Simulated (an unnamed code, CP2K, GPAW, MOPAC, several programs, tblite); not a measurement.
K2TiCl6 (Fm-3m) from semi-empirical methods to plane-wave DFT

A 9-atom cell of K2TiCl6 started from a crystallographic database, relaxed with r2SCAN in the unnamed code, was computed with several methods. The symmetry is Fm-3m (No. 225, cubic); a = 9.822 Å in the conventional setting, 26.32 Å³ an atom. K has 12 Cl at 3.47 Å; Ti has 6 Cl at 2.35 Å; Cl has 1 Ti at 2.35 Å and 4 K at 3.47 Å. Calculated for a static, non-magnetic cell.

```cif
data_structure
_symmetry_space_group_name_H-M 'Fm-3m'
_symmetry_Int_Tables_number 225
_cell_length_a 9.8220
_cell_length_b 9.8220
_cell_length_c 9.8220
_cell_angle_alpha 90.000
_cell_angle_beta 90.000
_cell_angle_gamma 90.000
_cell_volume 947.53
loop_
_atom_site_label
_atom_site_type_symbol
_atom_site_symmetry_multiplicity
_atom_site_Wyckoff_symbol
_atom_site_fract_x
_atom_site_fract_y
_atom_site_fract_z
_atom_site_occupancy
K1 K 8 c 0.25000 0.75000 0.75000 1
Ti1 Ti 4 a 0.00000 0.00000 0.00000 1
Cl1 Cl 24 e 0.23885 0.00000 0.00000 1
```

Gaps and times are for a single point on this cell; volume and bulk modulus come from each method's own relaxation or energy curve at fixed shape, which is too stiff where a cell has free coordinates or axes. Times are rough, from shared hosts (Arm Neoverse V2), and each method has its own mesh and cell size. A dagger marks a closed or tiny gap in a crystal that DFT finds insulating: a failure of the method or a wrong SCF state. A double dagger marks a value from a curve with shape and coordinates held. PM6 (MOPAC), PM7 (MOPAC), GFN1-xTB (tblite), GFN2-xTB (tblite) treat a cluster of cells at its zone centre, which samples few k points: where these miss a band edge, the gap comes out too large for that reason alone. Gaps from k meshes are read at a limited set of points (mesh, symmetry points, PBE's band edges), so each method's own least gap may be somewhat smaller. xTB and the PM methods were fitted mostly to molecules, and can miss a solid's gap by electronvolts. Minimal bases can be far off for gaps. GLLB-SC's gap includes the derivative discontinuity. d marks a direct gap, i an indirect one (no mark: not told apart), a dash a value that wasn't computed or didn't pass its checks.

```json
{"method": "GFN1-xTB (tblite)", "kind": "tight binding", "gap (eV)": "1.78", "own volume (Å³/atom)": "24.12‡", "bulk modulus (GPa)": "36‡", "atoms computed": "36", "processor time": "–"}
{"method": "light PBE (260 eV, its own mesh)", "kind": "light plane-wave", "gap (eV)": "2.03 i", "own volume (Å³/atom)": "–", "bulk modulus (GPa)": "–", "atoms computed": "9", "processor time": "2 s"}
{"method": "GFN2-xTB (tblite)", "kind": "tight binding", "gap (eV)": "1.44", "own volume (Å³/atom)": "–", "bulk modulus (GPa)": "–", "atoms computed": "36", "processor time": "–"}
{"method": "PM7 (MOPAC)", "kind": "semi-empirical", "gap (eV)": "8.92", "own volume (Å³/atom)": "24.71‡", "bulk modulus (GPa)": "58‡", "atoms computed": "36", "processor time": "–"}
{"method": "PM6 (MOPAC)", "kind": "semi-empirical", "gap (eV)": "0.28†", "own volume (Å³/atom)": "–", "bulk modulus (GPa)": "–", "atoms computed": "36", "processor time": "–"}
{"method": "PBE", "kind": "semilocal", "gap (eV)": "2.09 i", "own volume (Å³/atom)": "28.11", "bulk modulus (GPa)": "35‡", "atoms computed": "9", "processor time": "5.8 s"}
{"method": "r2SCAN", "kind": "semilocal", "gap (eV)": "2.39 i", "own volume (Å³/atom)": "26.32", "bulk modulus (GPa)": "41‡", "atoms computed": "9", "processor time": "16 s"}
{"method": "PBE/SZV (CP2K)", "kind": "small basis", "gap (eV)": "1.78 i", "own volume (Å³/atom)": "28.36‡", "bulk modulus (GPa)": "36‡", "atoms computed": "9", "processor time": "–"}
{"method": "PBE/DZVP (CP2K)", "kind": "small basis", "gap (eV)": "2.05 i", "own volume (Å³/atom)": "26.95‡", "bulk modulus (GPa)": "37‡", "atoms computed": "9", "processor time": "–"}
{"method": "GLLB-SC (GPAW)", "kind": "model potential", "gap (eV)": "3.75", "own volume (Å³/atom)": "–", "bulk modulus (GPa)": "–", "atoms computed": "9", "processor time": "–"}
```

Against r2SCAN (2.39 eV) and with closed or daggered gaps left aside, the nearest gap at the points sampled is that of PBE (-0.30 eV) and the farthest that of PM7 (MOPAC) (+6.53 eV). r2SCAN is only a yardstick of convenience: semilocal gaps usually lie below measured ones, which GLLB-SC and hybrids aim to mend.

Volumes against r2SCAN's: PBE +6.8 %.
